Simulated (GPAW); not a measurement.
A run of GPAW 26.7.0 is set up as follows.

The input run.py:

```python
from ase.dft.bandgap import bandgap
from ase.io import read, write
from ase.units import GPa
from gpaw import GPAW, PW

atoms = read('ZrO2.xyz')

calc = GPAW(mode=PW(800),
            xc='PBE',
            kpts={'size': (4, 4, 4), 'gamma': True},
            occupations={'name': 'fermi-dirac', 'width': 0.05},
            setups={'Zr': ':d,4.0'},
            nbands=82,
            convergence={'density': 1e-05, 'energy': 1e-05},
            maxiter=150,
            txt='gpaw.txt')
atoms.calc = calc
energy = atoms.get_potential_energy()
forces = atoms.get_forces()
stress = atoms.get_stress()
calc.write('gs.gpw')
write('result.traj', atoms)
print(f'Energy: {energy:.6f} eV')
print('Forces (eV/A):')
print(forces.round(4))
print('Stress (GPa):', (stress / GPa).round(3))
print('Fermi level:', round(calc.get_fermi_level(), 4), 'eV')
print(f'Gap: {bandgap(calc)[0]:.4f} eV, direct: {bandgap(calc, direct=True)[0]:.4f} eV')
```

ZrO2.xyz

```xyz
12
Lattice="5.2600000000 0.0000000000 0.0000000000 0.0000000000 5.0680000000 0.0000000000 0.0000000000 0.0000000000 5.0770000000" Properties=species:S:1:pos:R:3 pbc="T T T"
Zr     2.7878000000      3.7148440000      1.2692500000
Zr     2.4722000000      1.3531560000      3.8077500000
Zr     0.1578000000      1.3531560000      1.2692500000
Zr     5.1022000000      3.7148440000      3.8077500000
O      3.8345400000      2.3464840000      2.5385000000
O      1.4254600000      2.7215160000      0.0000000000
O      1.2045400000      2.7215160000      2.5385000000
O      4.0554600000      2.3464840000      0.0000000000
O      4.5288600000      4.7233760000      2.0003380000
O      0.7311400000      0.3446240000      4.5388380000
O      1.8988600000      0.3446240000      2.0003380000
O      3.3611400000      4.7233760000      4.5388380000
```

Potentials or basis: GPAW PAW data sets (gpaw-data 1.2.1), pw.

Run with:

```console
$ OMP_NUM_THREADS=1 python run.py
```

Problem. Predict the band gap on the k mesh.

Solution. 4.83 eV, indirect (least direct gap 5.03 eV).

Problem. Predict the pressure.

Solution. 13.2 GPa.

Problem. Estimate the largest force.

Solution. 0.382 eV/Å.

Forces in eV/Å, atoms in the order of the input:
```
Zr   0.060  0.156 -0.143
Zr  -0.060 -0.156 -0.143
Zr   0.060 -0.156 -0.143
Zr  -0.060  0.156 -0.143
O    0.361 -0.092  0.083
O   -0.361  0.092  0.083
O    0.361  0.092  0.083
O   -0.361 -0.092  0.083
O    0.027 -0.035  0.060
O   -0.027  0.035  0.060
O    0.028  0.035  0.060
O   -0.028 -0.035  0.060
```

A k mesh can miss the band edges.

Cost: the PBE+U single point behind this (12 atoms in its input) took 8.8 min of wall time on one thread of Arm Neoverse V1. The host was shared with other jobs.
